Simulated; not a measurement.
A surface is cut from this relaxed crystal of LiAl$_{3}$:

```yaml
crystal:
  lattice:
    - [4.00117, 0.00000, 0.00000]
    - [0.00000, 4.00117, 0.00000]
    - [0.00000, 0.00000, 4.00117]
  atoms:
    - { symbol: Li, position: [0.00000, 0.00000, 0.00000] }
    - { symbol: Al, position: [0.50000, 0.50000, 0.00000] }
    - { symbol: Al, position: [0.50000, 0.00000, 0.50000] }
    - { symbol: Al, position: [0.00000, 0.50000, 0.50000] }
```

Miller indices refer to the conventional cell of Pm-3m (No. 221), a = 4.001 Å, b = 4.001 Å, c = 4.001 Å, α = 90.00°, β = 90.00°, γ = 90.00°.

The (100) slab of 6 planes, 10.0 Å thick with 15 Å of vacuum as cut; outer planes LiAl (top) and Al (bottom).

These are results of an electronic-structure code, DFT PBEsol, scalar-relativistic, plane waves, PAW, not measurements. Plane waves to 420 eV, a k mesh through Γ of 9×9×1 on the computed 12-atom cell and Gaussian smearing (0.10 eV); no spin polarisation. A dipole correction removes the field between periodic images along c.

Results for the relaxed slab:

```json
{"Surface energy (mean of both faces)": "1.06 J/m²", "Work function": "4.03 eV (top), 4.45 eV (bottom)", "Dipole of the slab along +c, per cell": "0.04 e·Å"}
```

Relaxation lowers the energy by 0.024 J/m² a face; the largest move is 0.276 Å.

| plane (bottom to top) | atoms | spacing to next, bulk (Å) | relaxed (Å) | change (%) | rumpling (Å) |
| --- | --- | --- | --- | --- | --- |
| 1 | Al2 | 2.001 | 2.017 | +0.8 | 0.000 |
| 2 | LiAl | 2.001 | 2.009 | +0.4 | 0.019 |
| 3 | Al2 | 2.001 | 2.037 | +1.8 | 0.000 |
| 4 | LiAl | 2.001 | 2.044 | +2.2 | 0.022 |
| 5 | Al2 | 2.001 | 2.074 | +3.7 | 0.000 |
| 6 | LiAl |  |  |  | 0.323 |

Wall times, where recorded: PBEsol cell relaxation (4 atoms), 7 s; PBEsol single point (2 runs, 4 to 12 atoms), 1.2 to 17 s each; PBEsol relaxation (12 atoms), 49 s. They ran on one thread (processor not recorded). Launch command: `dft run input.yaml --threads 1 --pin off --max-ram 3072MiB --backend cpu --events-out ev --progress --plain --runs-dir out`. Each time covers all that its run computed. The program was a development build.
